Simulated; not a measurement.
# What moves the field gradients of Ba3V2O8?

Cell of run 1: a COD entry, taken as it stands.

Space group R-3m:H (No. 166); a = 5.7907, c = 21.3210 Å, γ = 120.00°.

```
site  Wyckoff  site symmetry       x       y       z
 Ba1       3a            -3m  0.0000  0.0000  0.0000
 Ba2       6c             3m  0.0000  0.0000  0.2053
   V       6c             3m  0.0000  0.0000  0.4076
  O6       6c             3m  0.0000  0.0000  0.3280
  O8      18h             .m  0.1622  0.8378  0.5642
```

One atom of each set is listed; the run and its k-mesh use a cell of 13 atoms with edges of 7.85, 7.85, 7.85 Å.

Relaxed positions (PBE, cell held):

Ba1 (0.0000, 0.0000, 0.0000)
Ba2 (0.0000, 0.0000, 0.2053)
V (0.0000, 0.0000, 0.4071)
O6 (0.0000, 0.0000, 0.3270)
O8 (0.1619, 0.8381, 0.5657)

All runs are DFT with the program (plane waves and PAW, scalar-relativistic unless spin–orbit coupling is named, Γ-centred meshes, Fermi–Dirac smearing where given) in this cell.

Run 1: PBE, atoms as given; 420 eV, 4×4×4 k-points, smearing 0.02 eV.
Run 2: PBE, atoms relaxed; 420 eV, 4×4×4 k-points, smearing 0.02 eV.
Run 3: r2SCAN, at the relaxed atoms; 500 eV, 4×4×4 k-points, smearing 0.02 eV.
Run 4: PBE with spin–orbit coupling, at the relaxed atoms; 420 eV, 4×4×4 k-points, smearing 0.02 eV.
Run 5: PBE, gradients read without the response of the cores, at the relaxed atoms; 420 eV, 4×4×4 k-points, smearing 0.02 eV.

```tsv
run	Ba1 V_zz (η)	Ba2 V_zz (η)	V V_zz (η)
1	-19.87 (0.00)	-9.65 (0.00)	-1.74 (0.00)
2	-20.1 (0.00)	-10.38 (0.00)	-0.86 (0.00)
3	-20.9 (0.00)	-10.68 (0.00)	-0.85 (0.00)
4	-20.1 (0.00)	-10.42 (0.00)	-0.86 (0.00)
5	?	?	?
```

V_zz in 10²¹ V/m²; 3 of the 5 sets of like atoms are followed.

Q: Estimate the row of run 5.

A: Ba1: -19.57 (0.00); Ba2: -10.23 (0.00); V: -0.85 (0.00). It lies nearest to run 2, from whose tensors on these sites it differs by 0.51 at most (largest principal value of the difference, on Ba1). Taken one at a time, the positions of the atoms (as given or relaxed) move the tensors on these sites by up to 0.88 (largest principal value of the change, on V), the functional (r2SCAN with its higher cutoff) by 0.79 (Ba1), the response of the cores by 0.51 (Ba1), spin–orbit coupling by 0.05 (Ba1).

In runs 1, 3 the atoms aren't at the calculated equilibrium (largest force 0.76, 0.40 eV/Å).

Timing: 5 timed runs behind this (inputs of 13 atoms) took 13 s to 2 min of wall time each (median 35 s), on one thread of Intel Xeon Platinum 8488C (Sapphire Rapids). Launch command: `dft run input.yaml --threads 1 --pin off --max-ram 2560MiB --backend cpu --events-out ev --progress --plain --runs-dir out`. The hosts were shared with other jobs. The program was a development build.
